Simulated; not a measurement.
Crystal: EuNiGe3.

```
CELL_PARAMETERS angstrom
-2.16576 2.16576 4.90648
2.16576 -2.16576 4.90648
2.16576 2.16576 -4.90648
ATOMIC_POSITIONS crystal
Eu 0.00163 0.00163 0.00000
Ge 0.58318 0.58318 0.00000
Ge 0.74737 0.24737 0.50000
Ge 0.24737 0.74737 0.50000
Ni 0.34594 0.34594 0.00000
```

The cell is a database's computed one.

Base run:

```yaml
Program: an electronic-structure code
Functional: PBE
Potentials_or_basis: built-in PAW
Cutoff: 600 eV
Density_cutoff: 2400 eV
k_mesh: 9 × 9 × 9
Occupations: fermi-dirac, width 0.05 eV
Spin: collinear spin, ferromagnetic start
Starting_moments: "[7.0, 0.0, 0.0, 0.0, 1.0] μB"
```

Its results: band gap on the k mesh none (metal or under the smearing width); pressure 1.8 GPa; net moment 6.75 μB per cell; site moments Eu +6.68; Ge -0.01; Ni -0.02 μB; largest force 0.114 eV/Å.

The run is repeated on the same cell with these changes: functional from PBE to LDA; cutoff from 600 eV to 420 eV (not typed: the program's choice for these potentials). What comes out?

Band gap on the k mesh none (metal or under the smearing width); pressure -5.6 GPa; net moment 6.75 μB per cell; site moments Eu +6.67; Ge -0.01; Ni -0.02 μB; largest force 0.235 eV/Å.

LDA binds more tightly than PBE, so the same cell stands under less pressure.

Caveats: spin-orbit coupling is left out, which moves the levels of the heavy elements; without U or exact exchange the f levels are misplaced, which can close gaps and shift moments and volumes; the PAW data sets come from PBE, with cores solved anew for the run's functional, which leaves a small shift of forces and pressure (some runs).

Wall time of the runs with 5 atoms in the input: PBE single point, 2 min; LDA band structure, 2.6 min. They ran on 2 threads of Arm Neoverse V2. Launch command: `dft run input.yaml --threads 2 --pin off --max-ram 5120MiB --backend cpu --events-out ev --progress --plain --runs-dir out`. This isn't a like-for-like benchmark. The hosts were shared, so the times are rough. The program was a development build.
